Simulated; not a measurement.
# MnAu (Pm-3m): a series of runs

One crystal, MnAu, is run at these levels: HSE06; tasks: single point, equation of state.

Everything below comes from runs of the program. Logs are shortened: lines on timing, memory, paths and dates and some standing lists are left out, and cuts for length are marked.

### Step 1. The structure

Symmetry: Pm-3m, No. 221, cubic system. The conventional cell has a = 3.208 Å, b = 3.208 Å, c = 3.208 Å, α = 90.00°, β = 90.00°, γ = 90.00°. Au (site symmetry m-3m) has 8 Mn at 2.78 Å as nearest neighbours. Mn (site symmetry m-3m) is surrounded by 8 Au at 2.78 Å.

The cell comes from a database or a generator and needn't be the stable form of this composition.

### Step 2. Single point, HSE06, collinear spin, ferromagnetic start, 15.51 Å³/atom (volume scaled by 0.94)

File input:

```
crystal:
  lattice:
    - [3.1422752455, 0.0, 0.0]
    - [0.0, 3.1422752455, 0.0]
    - [0.0, 0.0, 3.1422752455]
  atoms:
    - { symbol: Au, position: [0.0, 0.0, 0.0] }
    - { symbol: Mn, position: [0.5, 0.5, 0.5], spin: 4.0 }
hamiltonian:
  xc: hse06
  pseudopotentials: { kind: paw }
magnetization:
  spin_polarized: true
kpoints:
  mp_grid: { grid: [6, 6, 6] }
scf:
  occupations: { method: fermi_dirac, width: 0.05 }
output:
  forces: true
  stress: true
  eigenvalues: true
```

Potentials or basis: built-in PAW.

What it wrote:

```text
Warning: output.stress: scf.convergence.dr2_threshold = 1e-7 eV (the SCF's general default) is looser than the 2e-10 eV advised for a printed stress (1e-10 eV for each atom of the cell: 2). What an SCF threshold leaves in a stress goes as its square root, and in the free energy as the threshold itself, and one threshold admits the most on a small cell: of the crystals measured, under no hybrid functional and no lock of the moments, on runs that ended without the residual-converged pass, on stresses that held no estimate of that error, the worst erred by over 100 MPa in a component at 1e-7 eV an atom and by under 5 at 1e-10. Set scf.convergence.dr2_threshold to 2e-10 eV or tighter. The threshold is an SCF's pass mark: one that does not reach it within its budget of iterations ends unconverged, or closes short of it on a stop that the run arms, and scf.convergence.dr2_threshold's page says what that costs each kind of run
Warning: output.stress: scf.exx.energy_threshold = 1e-6 eV is looser than the 2e-8 eV advised for a stress under a hybrid functional (1e-8 eV for each atom of the cell: 2). Every SCF of the exchange loop can meet its threshold on dr2 while the loop round them stops early: no threshold on dr2 bounds what that leaves in the stress. Set scf.exx.energy_threshold to 2e-8 eV or tighter. The threshold is the loop's pass mark: a loop that does not reach it within its budget of cycles ends unconverged, and scf.exx.energy_threshold's page has the law
GPUs: using 1 of 1 available (devices: 1).
Engine: dft, x86_64-unknown-linux-gnu
Pseudopotentials: kind: paw
Pseudopotential: Au, paw, valence charge 19, recommended cutoff 420 eV (normal), Au.paw
Pseudopotential: Mn, paw, valence charge 15, recommended cutoff 420 eV (normal), Mn.paw
Functional definition: HSE06
  parameter a = 0.25
  parameter omega = 0.11/bohr
  exchange = pbe_x - a*pbe_x_sr(omega) + a*exact_x_sr(omega)
  correlation = pbe_c
device memory: the entry about to start is reckoned to put 0.9 GiB on a device that reports 69.5 GiB free (of which the cap on the GPU budget leaves the run 18.0 GiB)
GPU FFT provider: cuFFT
GPU libraries: cuBLAS 13.8.2, cuFFT 12.4.0, cuSOLVER 12.3.4
Crystal: 2 atoms, lattice volume = 31.026 Å³
Basis set: ecut = 420 eV, 619 PW (Γ), exchange–correlation on 48×48×48 points (8 copies of the dense FFT grid, shifted against one another)
Bands: 23, of which v1, the nominal top of the filled ones, is band 17 counted from 1 (16 counted from 0)
Symmetry: 48 space group operations
Space group: Pm-3m (ITA 221), of the structure as read, at distance tolerance 3.1e-5 Å
Magnetic group: BNS 221.92 (UNI 1594), of the structure as read, at distance tolerance 3.1e-5 Å
k-points: 20 of 216
Non-local potential: Au, projectors of the file, l = 0: 3, l = 1: 2, l = 2: 2, l = 3: 1
Non-local potential: Mn, projectors of the file, l = 0: 3, l = 1: 2, l = 2: 3, l = 3: 1
PAW form: soft (Blöchl's): semilocal exchange-correlation on the pseudo side does not see the compensation charge
PAW frozen core: Au, regenerated for the run's functional, and the local potential with it (the file was generated under x = pbe(κ = 0.804, μ = 0.2195149727645171), c = pbe(β = 0.06672455060314922))
PAW frozen core: Mn, regenerated for the run's functional, and the local potential with it (the file was generated under x = pbe(κ = 0.804, μ = 0.2195149727645171), c = pbe(β = 0.06672455060314922))
PAW one-centre angular grid: Au, 590 points (default); XC on 64 Gauss nodes
PAW one-centre angular grid: Mn, 590 points (default); XC on 64 Gauss nodes
Initial density: superposition of atomic densities (chi_scale 0.1, normalization cell, long waves kept (reshape's long-wave potential 0.00 eV rms))
Starting moments: Σ|m| = 4 μB on 1 of 2 sites
Initial wavefunctions: pseudopotential atomic-orbital guess
[... 71 lines left out ...]
SCF 4 converged in 3 iterations: F = -17050.897850 eV  dr2 = 1.13e-9
  Residual-converged pass: ⟨swp⟩=2.2  Hψ=1260  notcnv=0  max |occ|·‖R‖ = 2.4e-6 eV (tolerance 2.4e-6 eV)  dr2=1.13e-9  dr2_m=2.22e-9  dr2_onsite=1.88e-9  max |Δocc| = 8.1e-14
hybrid outer 3: dexx = +2.861e-8 eV, tail = 1.07e-8 eV, Δε = 6.40e-4 eV (about 1.36e-4 eV left of the loop's levels), ΔF = 1.34e-27 eV/Å (tail 5.36e-28)
this state was not tested for a lower state beside it, because the functional holds exact exchange (a hybrid, or Hartree-Fock), whose exchange loop this test does not read (fock_operator); the stability check (scf.self_checks: high) cannot read this state: a pseudopotential is PAW: the check reads norm-conserving sets alone
hybrid SCF converged: 3 outer / 15 inner (+14 warm-up), last move |dexx| = 2.86e-8 eV, tail = 1.07e-8 eV
Magnetization: 4.4742 μB (19.2371 up, 14.7629 down)
Absolute magnetization: 4.6675 μB (∫|ρ↑−ρ↓|, with the PAW one-centre terms)
Spin contamination: 0.2005 ħ² per cell (⟨S²⟩ above its minimum at these occupations)
Per-site moments (μB) at R_I (Å): [(0.08010989210961666, 1.1225322026679683), (4.3148783672912545, 1.1225322026679683)]
Free energy (F): -17050.897850 eV
Frozen-core exchange: fock
Harris-Foulkes:  -17050.897850 eV  (|F-HF|=9.46e-11)
Internal energy: -17050.891919 eV  (E = F + TS)
E sigma→0 (E₀):  -17050.894885 eV
Entropy (-TS):   -0.005931 eV (-2.966 meV/atom)
Fermi energy:    19.333607 eV
--- Per-component energies (eV) ---
  E_band       = -526.809463
  E_kinetic    = 907.128389
  E_local      = -3559.387167  (includes V_loc(G=0)·N_el)
  E_nonlocal   = 325.283996
  E_hartree    = 1491.703896
  E_xc         = -272.709085
  E_vxc        = -333.013552  (∫ρ·V_xc dr)
  E_exx        = -137.533641  (= α·E_x^exact, valence–valence)
  E_paw        = -10946.321437  (= ΣΔE_a)
  E_vpaw       = -575.165129  (= ΣTr[D̂ρ^β])
  E_aug_tail   = 0.001496  (compensation charges beyond the density's cutoff)
  E_ewald      = -4856.956760
  E_core_change = -2.101605  (= ΣΔE_core)
  E_smearing   = -0.005931  (= −TS)
  E_closure    = -0.000000  (closes the sum)
  Σ components = -17050.897850   (vs F -17050.897850, Δ=0.00e0)
--- Forces (eV/Å), atoms counted from 1 ---
  atom   1  Au     0.00000000     0.00000000    -0.00000000
  atom   2  Mn    -0.00000000     0.00000000    -0.00000000
  max |Σ_I F_I| component: 9.42e-28 eV/Å
--- Stress (GPa, compression-positive) ---
       15.184622       0.000000       0.000000
        0.000000      15.184622       0.000000
       -0.000000       0.000000      15.184622
  P = ⅓ Tr σ = 15.1846 GPa (151.846 kbar)
--- Band table (eV; the first three rows and the last of 40) ---
  k-point 0 ↑: bands = ["-91.9895", "-68.9305", "-42.1636", "-42.1636", "-42.1636", "-36.2970", "-36.2970", "-36.2970", "7.8056", "10.5195", "10.5195", "12.7255", "12.7255", "12.7255", "14.3751", "14.3751", "15.5189", "15.5189", "15.5189", "25.7414", "25.7414", "25.7414", "32.4712"]
  k-point 1 ↑: bands = ["-91.9893", "-68.9299", "-42.1753", "-42.1621", "-42.1621", "-36.3061", "-36.2969", "-36.2969", "8.3650", "10.7344", "10.8309", "12.7233", "12.7233", "12.8938", "14.1229", "14.4780", "15.0465", "15.0465", "15.3173", "23.0850", "26.8355", "26.8355", "32.7400"]
  k-point 2 ↑: bands = ["-91.9888", "-68.9287", "-42.1983", "-42.1591", "-42.1591", "-36.3243", "-36.2969", "-36.2969", "9.7595", "11.3089", "11.5888", "12.7802", "12.7802", "13.3605", "13.4716", "14.1764", "14.1764", "14.7840", "14.8042", "19.0881", "29.4926", "29.4926", "32.1087"]
  k-point 19 ↓: bands = ["-91.8704", "-63.0484", "-42.0436", "-42.0436", "-42.0436", "-29.9847", "-29.9847", "-29.9847", "11.6475", "11.6475", "11.6475", "14.9248", "14.9248", "17.8520", "17.8520", "17.8520", "23.0370", "23.3486", "23.3486", "27.1458", "27.6219", "27.6219", "27.6219"]
```

It took 43 s on 1 × NVIDIA H100 80GB HBM3 with 2 threads of AMD EPYC 7R13 (Zen 3), shared host; peak memory 2.1 GiB.

What came out:

- Free energy: -17050.8979 eV
- Pressure: 15.2 GPa
- Band gap on the k mesh: none (metal or under the smearing width)
- Net moment: 4.47 μB per cell
- Absolute moment: 4.67 μB per cell
- Site moments: Au +0.08; Mn +4.31 μB

Caveat: the magnetic or orbital state may not be the lowest; the PAW data sets come from PBE, with cores solved anew for the run's functional, which leaves a small shift of forces and pressure; the thresholds are loose for stress.

### Step 3. Single point, HSE06, collinear spin, ferromagnetic start, 15.84 Å³/atom (volume scaled by 0.96)

Changes to input since step 2:

```diff
@@ -2,5 +2,5 @@
   lattice:
-    - [3.1422752455, 0.0, 0.0]
-    - [0.0, 3.1422752455, 0.0]
-    - [0.0, 0.0, 3.1422752455]
+    - [3.1644046735, 0.0, 0.0]
+    - [0.0, 3.1644046735, 0.0]
+    - [0.0, 0.0, 3.1644046735]
   atoms:
```

Potentials or basis: built-in PAW.

Run time: 36 s. Hardware: 1 × NVIDIA H100 80GB HBM3 with 2 threads of AMD EPYC 7R13 (Zen 3), shared host; peak memory 2.2 GiB.

Results (log left out):

* Free energy: -17050.9527 eV
* Pressure: 11.5 GPa
* Band gap on the k mesh: none (metal or under the smearing width)
* Net moment: 4.49 μB per cell
* Absolute moment: 4.69 μB per cell
* Site moments: Au +0.07; Mn +4.34 μB

Caveat: the magnetic or orbital state may not be the lowest; the PAW data sets come from PBE, with cores solved anew for the run's functional, which leaves a small shift of forces and pressure; the thresholds are loose for stress.

### Step 4. Single point, HSE06, collinear spin, ferromagnetic start, 16.17 Å³/atom (volume scaled by 0.98)

Changes to input since step 3:

```diff
@@ -2,5 +2,5 @@
   lattice:
-    - [3.1644046735, 0.0, 0.0]
-    - [0.0, 3.1644046735, 0.0]
-    - [0.0, 0.0, 3.1644046735]
+    - [3.1862288437, 0.0, 0.0]
+    - [0.0, 3.1862288437, 0.0]
+    - [0.0, 0.0, 3.1862288437]
   atoms:
```

Wall time 33 s (1 × NVIDIA H100 80GB HBM3 with 2 threads of AMD EPYC 7R13 (Zen 3), shared host); peak memory 2.3 GiB.

Results (log left out):

```yaml
Free_energy: -17050.9932 eV
Pressure: 8.2 GPa
Band_gap_on_the_k_mesh: none (metal or under the smearing width)
Net_moment: 4.50 μB per cell
Absolute_moment: 4.71 μB per cell
Site_moments: Au +0.06; Mn +4.36 μB
```

Caveat: the magnetic or orbital state may not be the lowest; the PAW data sets come from PBE, with cores solved anew for the run's functional, which leaves a small shift of forces and pressure; the thresholds are loose for stress.

### Step 5. Single point, HSE06, collinear spin, ferromagnetic start, 16.50 Å³/atom

Changes to input since step 4:

```diff
@@ -2,5 +2,5 @@
   lattice:
-    - [3.1862288437, 0.0, 0.0]
-    - [0.0, 3.1862288437, 0.0]
-    - [0.0, 0.0, 3.1862288437]
+    - [3.20775807, 0.0, 0.0]
+    - [0.0, 3.20775807, 0.0]
+    - [0.0, 0.0, 3.20775807]
   atoms:
```

It took 41 s on 1 × NVIDIA H100 80GB HBM3 with 2 threads of AMD EPYC 7R13 (Zen 3), shared host; peak memory 2.2 GiB.

It converged, with:

```
Free energy            : -17051.0209 eV
Pressure               : 5.2 GPa
Band gap on the k mesh : none (metal or under the smearing width)
Net moment             : 4.50 μB per cell
Absolute moment        : 4.72 μB per cell
Site moments           : Au +0.06; Mn +4.38 μB
```

Caveat: the magnetic or orbital state may not be the lowest; the PAW data sets come from PBE, with cores solved anew for the run's functional, which leaves a small shift of forces and pressure; the thresholds are loose for stress.

### Step 6. Single point, HSE06, collinear spin, ferromagnetic start, 16.83 Å³/atom (volume scaled by 1.02)

Changes to input since step 5:

```diff
@@ -2,5 +2,5 @@
   lattice:
-    - [3.20775807, 0.0, 0.0]
-    - [0.0, 3.20775807, 0.0]
-    - [0.0, 0.0, 3.20775807]
+    - [3.22900212, 0.0, 0.0]
+    - [0.0, 3.22900212, 0.0]
+    - [0.0, 0.0, 3.22900212]
   atoms:
```

Potentials or basis: built-in PAW.

It took 41 s on 1 × NVIDIA H100 80GB HBM3 with 2 threads of AMD EPYC 7R13 (Zen 3), shared host; peak memory 2.3 GiB.

The run converged. Its results:

* Free energy: -17051.0369 eV
* Pressure: 2.6 GPa
* Band gap on the k mesh: none (metal or under the smearing width)
* Net moment: 4.51 μB per cell
* Absolute moment: 4.73 μB per cell
* Site moments: Au +0.05; Mn +4.40 μB

Caveat: the magnetic or orbital state may not be the lowest; the PAW data sets come from PBE, with cores solved anew for the run's functional, which leaves a small shift of forces and pressure; the thresholds are loose for stress.

### Step 7. Single point, HSE06, collinear spin, ferromagnetic start, 17.16 Å³/atom (volume scaled by 1.04)

Changes to input since step 6:

```diff
@@ -2,5 +2,5 @@
   lattice:
-    - [3.22900212, 0.0, 0.0]
-    - [0.0, 3.22900212, 0.0]
-    - [0.0, 0.0, 3.22900212]
+    - [3.2499702538, 0.0, 0.0]
+    - [0.0, 3.2499702538, 0.0]
+    - [0.0, 0.0, 3.2499702538]
   atoms:
```

Run time: 46 s. Hardware: 1 × NVIDIA H100 80GB HBM3 with 2 threads of AMD EPYC 7R13 (Zen 3), shared host; peak memory 2.3 GiB.

The run converged. Its results:

```
Free energy            : -17051.0427 eV
Pressure               : 0.2 GPa
Band gap on the k mesh : none (metal or under the smearing width)
Net moment             : 4.51 μB per cell
Absolute moment        : 4.75 μB per cell
Site moments           : Au +0.04; Mn +4.42 μB
```

Caveat: the magnetic or orbital state may not be the lowest; the PAW data sets come from PBE, with cores solved anew for the run's functional, which leaves a small shift of forces and pressure; the thresholds are loose for stress.

### Step 8. Single point, HSE06, collinear spin, ferromagnetic start, 17.49 Å³/atom (volume scaled by 1.06)

Changes to input since step 7:

```diff
@@ -2,5 +2,5 @@
   lattice:
-    - [3.2499702538, 0.0, 0.0]
-    - [0.0, 3.2499702538, 0.0]
-    - [0.0, 0.0, 3.2499702538]
+    - [3.2706712594, 0.0, 0.0]
+    - [0.0, 3.2706712594, 0.0]
+    - [0.0, 0.0, 3.2706712594]
   atoms:
```

It took 50 s on 1 × NVIDIA H100 80GB HBM3 with 2 threads of AMD EPYC 7R13 (Zen 3), shared host; peak memory 2.3 GiB.

Results (log left out):

```
Free energy            : -17051.0395 eV
Pressure               : -1.8 GPa
Band gap on the k mesh : none (metal or under the smearing width)
Net moment             : 4.51 μB per cell
Absolute moment        : 4.76 μB per cell
Site moments           : Au +0.03; Mn +4.43 μB
```

Caveat: the magnetic or orbital state may not be the lowest; the PAW data sets come from PBE, with cores solved anew for the run's functional, which leaves a small shift of forces and pressure; the thresholds are loose for stress.

### Step 9. Equation of state, HSE06, collinear spin, ferromagnetic start

Potentials or basis: built-in PAW.

No new run: the results of the series are fitted here.

What came out:

| Property | Result |
| --- | --- |
| Equilibrium volume | 17.20 Å³/atom |
| Bulk modulus | 114 GPa |
| Pressure derivative of the bulk modulus | 5.0 (rough: it moves with the points fitted) |

Energy against volume, from the lowest point:
| volume (Å³/atom) | energy (meV/atom) |
| --- | --- |
| 15.513 | 72.40 |
| 15.843 | 44.96 |
| 16.173 | 24.72 |
| 16.503 | 10.88 |
| 16.834 | 2.89 |
| 17.164 | 0.00 |
| 17.494 | 1.60 |

Caveat: the magnetic or orbital state may not be the lowest; the PAW data sets were made with another functional, which shifts forces and pressure a little. The run has no spin-orbit coupling, so splittings on Au are missing.
